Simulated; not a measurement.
**A run on SnS₂ that went wrong**

The input below was meant for crystalline SnS₂, with PBE, plane waves and PAW.

```yaml
crystal:
  lattice:
    - [3.6758468805, 0.0, 0.0]
    - [-1.8379234402, 3.1833767789, 0.0]
    - [0.0, 0.0, 12.33894862]
  atoms:
    - { symbol: Sn, position: [0.3333333333, 0.6666666667, 0.62501007] }
    - { symbol: Sn, position: [0.6666666667, 0.3333333333, 0.12501007] }
    - { symbol: S, position: [0.6666666667, 0.3333333333, 0.74340412] }
    - { symbol: S, position: [0.3333333333, 0.6666666667, 0.24340412] }
    - { symbol: S, position: [0.0, 0.0, 0.00658781] }
    - { symbol: S, position: [0.0, 0.0, 0.50658781] }
basis:
  ecutwfc: 420
kpoints:
  mp_grid: { grid: [12, 12, 4] }
hamiltonian:
  xc: pbe
scf:
  occupations: { method: gaussian, width: 0.02 }
  max_iter: 12
  convergence: { dr2_threshold: "1e-19 eV" }
output:
  forces: true
  stress: true
  eigenvalues: true
```

Command:

```bash
dft run input.yaml --threads 1 --pin off --max-ram 2560MiB --backend cpu --events-out ev --progress --plain --runs-dir out
```

The program printed (HF is the Harris–Foulkes energy, dr2 the density residual in eV):

```text
Pseudopotential: Sn, paw, valence charge 14, recommended cutoff 420 eV (normal)
Pseudopotential: S, paw, valence charge 6, recommended cutoff 420 eV (normal)
Crystal: 6 atoms, lattice volume = 144.386 Å³
Basis set: ecut = 420 eV, 2837 PW (Γ), exchange–correlation on 50×50×180 points (8 copies of the dense FFT grid, shifted against one another)
Bands: 32, of which v1, the nominal top of the filled ones, is band 26 counted from 1 (25 counted from 0)
Symmetry: 12 space group operations
Space group: P63mc (ITA 186), of the structure as read, at distance tolerance 5.2e-5 Å
k-points: 57 of 576 (time reversal used)
Initial density: superposition of atomic densities, corrected by the library's trained network
SCF iter   1: HF=-15658.912976 eV  Δρ=1.17e-3  dr2=1.06e-3
SCF iter   2: HF=-15658.912257 eV  Δρ=6.47e-4  dr2=4.43e-4
SCF iter   3: HF=-15658.912491 eV  Δρ=2.90e-4  dr2=7.05e-5
automatic band count: iteration 3 solves 31 bands in place of 32: the levels show a gap, and the empty bands left out lie too high to hold charge; the band table lists the bands solved (type scf.n_extra_bands for more)
SCF iter   4: HF=-15658.912472 eV  Δρ=1.24e-4  dr2=1.64e-5
   ...
SCF iter  10: HF=-15658.912463 eV  Δρ=1.12e-8  dr2=1.62e-13
SCF iter  11: HF=-15658.912463 eV  Δρ=2.70e-9  dr2=1.43e-14
SCF iter  12: HF=-15658.912463 eV  Δρ=7.81e-10  dr2=9.46e-16
automatic band count: iteration 12 solves 32 bands in place of 31: the SCF can't look for a level among the bands left out, or has no iteration left to take one in, so it keeps every band
Error: did not converge after 12 iterations: dr2 = 9.46e-16 (threshold 1.00e-19), under the density mixer `msr1`, which `scf.mixing.algorithm: auto` chose by the deck's other keys (type `scf.mixing.algorithm: msr1` to keep it); raise `scf.max_iter`, which need not help a stalled SCF …
```

Question: Why did this happen?

Answer: The fault is an SCF threshold too tight for the iterations allowed. The residual can't fall so far within the iterations allowed. The cure is the default threshold.

Mended input, as a difference:

```diff
 scf:
-  max_iter: 12
-  convergence: { dr2_threshold: "1e-19 eV" }
```

Result of the mended run: a gap on the mesh of 1.43 eV, a pressure of 2.19 GPa.

Time of the mended run: 51 s on 1 thread of Intel(R) Xeon(R) Processor @ 2.50GHz (Skylake/Cascade Lake), on a shared host, peak memory 0.49 GiB.

This form isn't the usual stable structure of the compound.